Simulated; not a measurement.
**CdSe: stiffness from a series of strains**

```
CELL_PARAMETERS angstrom
0.00000 3.07027 3.07027
3.07027 0.00000 3.07027
3.07027 3.07027 0.00000
ATOMIC_POSITIONS crystal
Cd 0.00000 0.00000 0.00000
Se 0.25000 0.25000 0.25000
```

Atoms are numbered in the order listed.

Structure from Materials Project entry mp-2691 (possibly hypothetical), not relaxed further.

Method: DFT, PBE, all-electron LAPW, scalar-relativistic.

Numerical set-up: a Γ-centred 8×8×8 k mesh, Fermi–Dirac smearing of 0.03 eV, basis error target 1 meV/atom, no spin polarisation.

The strain is applied along the Cartesian axes of the cell as listed (the other components stay zero). Fractional coordinates are held (clamped ions).

σ is the change of stress from the unstrained cell, whose pressure is 1.30 GPa (positive in compression); in σ tension is positive, so slopes are stress–strain coefficients at that pressure.

Only quantities that a quadratic follows smoothly over the whole series are listed; rougher ones are left out.

```csv
εxx = εyy,σzz (GPa),σxx (GPa)
-0.0300,-3.25,-3.67
-0.0200,-2.04,-2.34
-0.0100,-0.96,-1.12
0.0000,0.00,0.00
0.0100,0.86,1.02
0.0300,2.29,2.82
```

(1) Fit the series and read off the stiffness at zero strain.

(2) One run, at εxx = εyy = 0.0200, is withheld. Predict its row.

Results:

(1) Least-squares fits y = p0 + p1 x + p2 x² to the rows give σzz (GPa): p1 = 92.1, p2 = -540; σxx (GPa): p1 = 108, p2 = -470. So 2 C12 = 92 GPa and C11 + C12 = 108 GPa.

(2) The fits give 1.63, 1.97; the run gave 1.62, 1.96.

Timing: 7 timed runs behind this (inputs of 2 atoms) needed 18 to 41 s of wall time each (median 21 s), on one thread of various Arm Neoverse and Intel Xeon processors. Launch command: `dft run input.yaml --threads 1 --pin off --max-ram 3072MiB --backend cpu --events-out ev --progress --plain --runs-dir out`. The hosts were shared with other jobs. The program was a development build.
